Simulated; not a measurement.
Calculated ¹⁷O NMR of the central transition for La3Ga5SiO14

Cell: a computed structure from the Materials Project (it need not be an observed phase).

```cif
data_La3Ga5SiO14
_symmetry_space_group_name_H-M 'P3'
_symmetry_Int_Tables_number 143
_cell_length_a 8.2629
_cell_length_b 8.2629
_cell_length_c 5.1487
_cell_angle_alpha 90.000
_cell_angle_beta 90.000
_cell_angle_gamma 120.000
loop_
_atom_site_label
_atom_site_type_symbol
_atom_site_symmetry_multiplicity
_atom_site_Wyckoff_symbol
_atom_site_fract_x
_atom_site_fract_y
_atom_site_fract_z
La La 3 d 0.6579 0.7447 0.0046
Ga4 Ga 3 d 0.6689 0.0972 0.4950
Ga7 Ga 1 c 0.6667 0.3333 0.9983
Ga8 Ga 1 b 0.3333 0.6667 0.4737
Si Si 1 a 0.0000 0.0000 0.5427
O10 O 1 a 0.0000 0.0000 0.2262
O11 O 1 b 0.3333 0.6667 0.8267
O12 O 3 d 0.3529 0.4781 0.3035
O15 O 3 d 0.1921 0.1721 0.6767
O18 O 3 d 0.5808 0.4720 0.7628
O21 O 3 d 0.4444 0.1874 0.2348
```

One atom of each set is listed.

Level of theory: DFT, r2SCAN, plane waves and PAW, scalar-relativistic, 500 eV cutoff, Γ-centred 3×3×5 k-points, Fermi–Dirac smearing 0.02 eV.

¹⁷O has I = 5/2 and Q = -25.58 mb (Pyykkö 2018); at 23.5 T its Larmor frequency is ν₀ = 135.7 MHz. Only the quadrupole interaction is simulated: positions count from each site's isotropic chemical shift, and J coupling is left out, as are shift anisotropy and dipolar coupling, which fast spinning averages.

Problem. Simulate the second-order pattern (fast magic-angle spinning, Gaussian broadening 0.02 kHz) of site O10 (1 Si at 1.63 Å; also 3 La at 2.79 Å).

Solution. The calculation gives C_Q = -2.68 MHz and η = 0.00, so ν_Q = 0.401 MHz and the centre of gravity lies at -2.33 ppm (-0.317 kHz).

offset (kHz), height and a bar:
```
  -0.8231          0 
  -0.7989          1 
  -0.7747          4 #
  -0.7504          4 #
  -0.7262          4 #
  -0.7019          5 #
  -0.6777          5 #
  -0.6535          5 #
  -0.6292          5 #
  -0.6050          5 ##
  -0.5807          5 ##
  -0.5565          5 ##
  -0.5323          6 ##
  -0.5080         26 ########
  -0.4838         77 #######################
  -0.4595         49 ###############
  -0.4353         39 ############
  -0.4111         35 ##########
  -0.3868         33 ##########
  -0.3626         32 #########
  -0.3384         31 #########
  -0.3141         31 #########
  -0.2899         31 #########
  -0.2656         32 ##########
  -0.2414         34 ##########
  -0.2172         36 ###########
  -0.1929         40 ############
  -0.1687         47 ##############
  -0.1444         64 ###################
  -0.1202        100 ##############################
  -0.0960         16 #####
  -0.0717          0
```

An axis of threefold or higher order runs through O10, so V_zz lies along it and η is zero.

At this cell the principal stresses reach 5 GPa in size with r2SCAN, which can matter for small gradients. The largest force is 0.6 eV/Å, so the atoms aren't at the calculated equilibrium and relaxing them would move these values. Without spin–orbit coupling (the program notes it for La) the gradients can shift by some per cent, and by up to a factor of two, as the program warns.

Time and hardware: the run behind this (23 atoms in its input) took 3.5 min (wall time) on one thread of Arm Neoverse V1, with a peak memory of 1.3 GiB. Command: `dft run input.yaml --threads 1 --pin off --max-ram 2560MiB --backend cpu --events-out ev --progress --plain --runs-dir out`. The host was shared, and the program was a development build.
